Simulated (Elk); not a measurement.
## Density of states of TbSb

```
Tb Sb
1.0
     0.00000    3.10868    3.10868
     3.10868    0.00000    3.10868
     3.10868    3.10868    0.00000
Tb Sb
1 1
Direct
  0.50000 0.50000 0.50000
  0.00000 0.00000 0.00000
```

Conventional cell: a = 6.217 Å, b = 6.217 Å, c = 6.217 Å, α = 90.00°, β = 90.00°, γ = 90.00°. Tb (atom 1) is surrounded by 6 Sb at 3.11 Å. Sb (atom 2) is surrounded by 6 Tb at 3.11 Å.

Structure from Materials Project entry mp-2724 (possibly hypothetical), not relaxed further.

Semilocal functionals without a Hubbard term describe localised f shells poorly; where the shell is localised, the real material differs.

Runs of this kind can end on a higher state of the open shell or of the magnetic order, so this needn't be the ground state of the method.

Spin–orbit coupling is left out, though it moves levels of the heavy atoms by tenths of an eV or more.

The calculation used DFT, PBE, all-electron APW+lo, Dirac cores, scalar-relativistic bands (Elk 11.2.3 with local patches).

Sampling and basis: a Γ-centred 9×9×9 k mesh, Fermi–Dirac smearing of 0.0816 eV, R·Kmax = 8 on the mean sphere radius, lmax = 10, spin-polarised from start moments Tb1 up, ending with a cell moment of 5.88 μB; no run of a second program bears this one out, and levels, gaps and moments can depend on Elk's basis and start.

States per eV and cell, averaged over 0.6 eV, from -4.4 to 3.5 eV, with energies (bin centres) from the Fermi level; empty bins are left out. The partial columns, the largest 5 alone, are parts inside the muffin-tin spheres by angular momentum, or the part between the spheres (interstitial), summed over atoms of an element and both spins.

```json
{"E (eV)": "-4.2", "spin-up": "8.30", "spin-down": "0.00", "Tb f": "8.16", "interstitial": "0.10", "Tb d": "0.00", "Sb p": "0.03", "Tb s": "0.00"}
{"E (eV)": "-3.6", "spin-up": "2.79", "spin-down": "0.09", "Tb f": "2.56", "interstitial": "0.19", "Tb d": "0.02", "Sb p": "0.08", "Tb s": "0.03"}
{"E (eV)": "-3.0", "spin-up": "1.85", "spin-down": "0.54", "Tb f": "1.22", "interstitial": "0.65", "Tb d": "0.07", "Sb p": "0.33", "Tb s": "0.08"}
{"E (eV)": "-2.4", "spin-up": "0.69", "spin-down": "0.81", "Tb f": "0.05", "interstitial": "0.79", "Tb d": "0.09", "Sb p": "0.43", "Tb s": "0.07"}
{"E (eV)": "-1.9", "spin-up": "0.78", "spin-down": "0.55", "Tb f": "0.02", "interstitial": "0.68", "Tb d": "0.13", "Sb p": "0.41", "Tb s": "0.02"}
{"E (eV)": "-1.3", "spin-up": "1.71", "spin-down": "1.76", "Tb f": "0.10", "interstitial": "1.55", "Tb d": "0.52", "Sb p": "1.17", "Tb s": "0.02"}
{"E (eV)": "-0.7", "spin-up": "0.86", "spin-down": "1.32", "Tb f": "0.24", "interstitial": "0.87", "Tb d": "0.27", "Sb p": "0.73", "Tb s": "0.01"}
{"E (eV)": "-0.1", "spin-up": "0.26", "spin-down": "3.55", "Tb f": "3.37", "interstitial": "0.23", "Tb d": "0.07", "Sb p": "0.13", "Tb s": "0.00"}
{"E (eV)": "0.5", "spin-up": "0.12", "spin-down": "6.14", "Tb f": "5.73", "interstitial": "0.30", "Tb d": "0.11", "Sb p": "0.08", "Tb s": "0.00"}
{"E (eV)": "1.0", "spin-up": "0.23", "spin-down": "2.58", "Tb f": "2.37", "interstitial": "0.22", "Tb d": "0.12", "Sb p": "0.07", "Tb s": "0.00"}
{"E (eV)": "1.6", "spin-up": "0.49", "spin-down": "0.27", "Tb f": "0.06", "interstitial": "0.34", "Tb d": "0.26", "Sb p": "0.06", "Tb s": "0.01"}
{"E (eV)": "2.2", "spin-up": "0.79", "spin-down": "0.49", "Tb f": "0.05", "interstitial": "0.56", "Tb d": "0.52", "Sb p": "0.07", "Tb s": "0.02"}
{"E (eV)": "2.8", "spin-up": "1.01", "spin-down": "0.75", "Tb f": "0.04", "interstitial": "0.71", "Tb d": "0.79", "Sb p": "0.08", "Tb s": "0.03"}
{"E (eV)": "3.3", "spin-up": "2.00", "spin-down": "0.82", "Tb f": "0.03", "interstitial": "1.00", "Tb d": "1.43", "Sb p": "0.09", "Tb s": "0.10"}
```

(1) Which of the resolved shells contributes most within 0.3 eV of the Fermi level?

(2) Where is the centre of the filled Tb f states between -15 eV and the top of the filled states?

Results:

(1) Tb f, with 92 % of all states there; Sb p follows with 2 %.

(2) -3.47 eV from the Fermi level.

Time and hardware: the Elk run behind this (2 atoms in its input) needed 4.5 min (wall time) on one thread (processor not recorded).
